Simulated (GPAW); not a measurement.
HfN:

```
CELL_PARAMETERS angstrom
0.00000 2.45482 2.45482
2.45482 0.00000 2.45482
2.45482 2.45482 0.00000
ATOMIC_POSITIONS crystal
Hf 0.00000 0.00000 0.00000
N 0.25000 0.25000 0.25000
```

The cell comes from a database or a generator and needn't be the stable form of this composition.

```yaml
Program: GPAW 26.7.0
Task: relaxation of cell and atoms
Functional: PBEsol
Dispersion: D3(BJ)
Potentials_or_basis: PAW data sets generated in the run's folder for this functional
Cutoff: 800 eV
Basis: pw
k_mesh: 9 × 9 × 9
Occupations: fermi-dirac, width 0.05 eV
Spin: no spin polarisation
```

At the start: pressure -7.5 GPa; volume 14.79 Å³/atom.

Question: How do energy, volume and symmetry change on relaxing?

Answer: Over 3 steps the energy falls by 11.9 meV/atom and the volume is 14.23 Å³/atom (-3.8 %); space group F-43m (No. 216, to 0.05 Å).

Step by step:
| step | energy change (eV) | largest force (eV/Å) | pressure (GPa) | volume (Å³) |
| --- | --- | --- | --- | --- |
| 1 | 0.0000 | 0.0000 | -7.51 | 29.59 |
| 2 | -0.0155 | 0.0000 | -4.72 | 29.15 |
| 3 | -0.0238 | 0.0000 | 0.21 | 28.45 |

Final structure:
```cif
data_structure
_symmetry_space_group_name_H-M 'P 1'
_symmetry_Int_Tables_number 1
_cell_length_a 3.4268
_cell_length_b 3.4268
_cell_length_c 3.4268
_cell_angle_alpha 60.000
_cell_angle_beta 60.000
_cell_angle_gamma 60.000
_cell_volume 28.45
loop_
_atom_site_label
_atom_site_type_symbol
_atom_site_fract_x
_atom_site_fract_y
_atom_site_fract_z
_atom_site_occupancy
Hf1 Hf 0.00000 0.00000 0.00000 1
N1 N 0.25000 0.25000 0.25000 1
```

Caveat: the real-space grid changes only in steps as the cell moves; pairwise dispersion overbinds metals, which lowers pressure and volume.

Time and hardware: the PBEsol+D3(BJ) cell relaxation behind this (2 atoms in its input) took 30 s of wall time on one thread of AMD EPYC 9R45 (Zen 5). The host was shared with other jobs, which can slow a run.
